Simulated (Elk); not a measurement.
Compton profiles of NaI (Fm-3m)

```
CELL_PARAMETERS angstrom
0.00000 3.23640 3.23640
3.23640 0.00000 3.23640
3.23640 3.23640 0.00000
ATOMIC_POSITIONS crystal
Na 0.00000 0.00000 0.00000
I 0.50000 0.50000 0.50000
```

The conventional cell has a = 6.473 Å, b = 6.473 Å, c = 6.473 Å, α = 90.00°, β = 90.00°, γ = 90.00°. Na (atom 1) is surrounded by 6 I at 3.24 Å. Around I (atom 2) lie 6 Na at 3.24 Å.

Unless marked otherwise, the numbers come from LDA, all-electron APW+lo in Elk 11.2.3 with local patches, scalar-relativistic. k mesh 8×8×8, Fermi-Dirac smearing of 0.027 eV, RKmax 7.5. Cell and positions are as listed in the database, not relaxed.

The momentum density of the 26 electrons in bands (cores left out) is summed up to 8 bohr⁻¹ and integrated over planes: J(p) = ∬ ρ(p) d²p⊥, in electrons a cell per bohr⁻¹, impulse approximation, no correlation correction.

Problem. What are the directional profiles (Cartesian directions)?

Solution. 

```
p (bohr⁻¹)  J[100]  J[110]  J[111]
      0.00   9.216   9.258   9.284
      0.25   8.853   8.860   8.857
      0.50   7.382   7.352   7.419
      0.75   5.392   5.437   5.339
      1.00   3.989   3.890   3.932
      1.25   3.207   3.232   3.230
      1.50   2.765   2.779   2.774
      1.75   2.404   2.411   2.413
      2.00   2.075   2.088   2.085
      2.25   1.782   1.775   1.776
      2.50   1.503   1.482   1.486
      2.75   1.221   1.226   1.223
      3.00   0.981   0.991   0.992
      3.25   0.793   0.792   0.794
      3.50   0.635   0.631   0.629
      3.75   0.493   0.491   0.491
      4.00   0.377   0.379   0.379
```

Problem. How many electrons have |p| along the first direction under 4 bohr⁻¹, and how large is the anisotropy?

Solution. Twice the area under J[100] is 24.14 (the cutoff trims the planes, and the coarse grid in p adds an error of a per cent or so) of 26; the rest lies at higher momentum, in the tails that orthogonality to the cores and any tightly bound shells give, or beyond the cutoff. Against J[100], the largest difference is J[110] − J[100] near p = 1.00, -0.099, or -1.1 % of J(0).

Problem. What does TB-mBJ change at p = 0?

Solution. J[100](0) goes from 9.216 to 9.062.

Limits of these numbers: this read-out of Elk was held against a second program or published values on a few crystals only; momentum cutoff trims the tails of tight shells.

Of two timed runs behind this (inputs of 2 atoms), the shorter took 1.9 min of wall time and the longer 2.9 min, on one thread of Intel Xeon 6975P-C (Granite Rapids). Launch command: `OMP_NUM_THREADS=1 elk`. The hosts were shared, so the times are rough.
